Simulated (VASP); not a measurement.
## Ta3Be2: single point with PBE

The system is Ta3Be2.

```xyz
10
Lattice="6.5111 0.0000 0.0000 0.0000 6.5111 0.0000 0.0000 0.0000 3.3288" Properties=species:S:1:pos:R:3 pbc="T T T"
Ta    3.2555    3.2555    0.0000
Ta    0.0000    0.0000    0.0000
Ta    1.1647    4.4202    1.6644
Ta    5.3464    2.0908    1.6644
Ta    2.0908    1.1647    1.6644
Ta    4.4202    5.3464    1.6644
Be    3.9941    0.7386    0.0000
Be    2.5170    5.7725    0.0000
Be    5.7725    3.9941    0.0000
Be    0.7386    2.5170    0.0000
```

The cell comes from a database or a generator and needn't be the stable form of this composition.

```
Program                : VASP 6.6.1
Task                   : single point
Functional             : PBE
Potentials or basis    : VASP PAW PBE potentials, release 64 (Ta_pv, Be)
Cutoff                 : 520 eV
k mesh                 : 4 × 4 × 6
Occupations            : gaussian, width 0.1 eV
Spin                   : no spin polarisation
Dipole correction      : no
Further INCAR settings : ALGO = Normal; EDIFF = 1e-06; NBANDS = 48
```

- Pressure: 1.5 GPa
- Largest force: 0.073 eV/Å
- Band gap on the k mesh: none (metal or under the smearing width)

Forces in eV/Å, atoms in the order of the input:
```
Ta   0.000  0.000  0.000
Ta   0.000  0.000  0.000
Ta   0.009  0.009  0.000
Ta  -0.009 -0.009  0.000
Ta  -0.009  0.009  0.000
Ta   0.009 -0.009  0.000
Be   0.052  0.052  0.000
Be  -0.052 -0.052  0.000
Be  -0.052  0.052  0.000
Be   0.052 -0.052  0.000
```

Stress tensor (GPa, compression positive):
```
1.11 0.00 0.00
0.00 1.11 0.00
0.00 0.00 2.27
```

Levels at points of the mesh, in eV from the Fermi level:
```
           k point  band 33  band 34  band 35  band 36  band 37  band 38  band 39  band 40
(0.00, 0.00, 0.00)    -0.55    -0.30    -0.18    -0.18     1.08     1.58     1.61     1.69
(0.50, 0.00, 0.00)    -0.22    -0.22     0.33     0.33     1.06     1.06     1.49     1.49
(0.50, 0.50, 0.00)    -0.09    -0.09    -0.08    -0.08     0.43     0.43     1.12     1.12
(0.00, 0.00, 0.50)    -0.76     0.00     0.00     0.57     0.64     0.64     0.71     1.04
(0.50, 0.00, 0.50)    -0.76    -0.76    -0.72    -0.72    -0.04    -0.04     0.24     0.24
(0.50, 0.50, 0.50)    -0.93    -0.93    -0.79    -0.79    -0.76    -0.76    -0.32    -0.32
```

It took 2.8 min on 1 thread of Intel(R) Xeon(R) Platinum 8259CL CPU @ 2.50GHz (Skylake/Cascade Lake), on a shared host, peak memory 0.31 GiB.

Spin-orbit coupling is left out, which matters for the levels of Ta.
